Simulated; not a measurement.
## ScIn$_{3}$: computed properties

These are results of DFT PBE, scalar-relativistic, plane waves, PAW, not measurements.

Cutoff 420 eV; k points 10×10×10 on the computed 4-atom cell (Γ-centred); Gaussian smearing, width 0.10 eV; no spin polarisation.

The structure is relaxed at this level of theory with its symmetry kept. Whether it is the stable form of this composition wasn't checked.

It takes space group Pm-3m (No. 221, cubic). The conventional cell has a = 4.537 Å, b = 4.537 Å, c = 4.537 Å, α = 90.00°, β = 90.00°, γ = 90.00°. Sc (site symmetry m-3m) has 12 In at 3.21 Å as nearest neighbours. Around In (site symmetry 4/mmm) lie 8 In at 3.21 Å and 4 Sc at 3.21 Å.

- Volume per atom: 157.6 bohr³
- Formation energy from the elements' standard states (uncorrected): -0.307 eV/atom
- Kohn–Sham band gap: none (metal)
- Density of states at the Fermi level: 2.49 states/eV per cell
- Löwdin character within 0.5 eV of the Fermi level: Sc 3d 41 %, In 5p 38 %, In 5s 17 %
- Bulk modulus: 57 GPa
- Its pressure derivative: 4.8
- Bader charges (e): Sc (1 in the cell) 1.27, In (3 in the cell) -0.42

Cost: 9 runs of about 2.6 core-minutes in all, on Arm Neoverse V1 (shared hosts).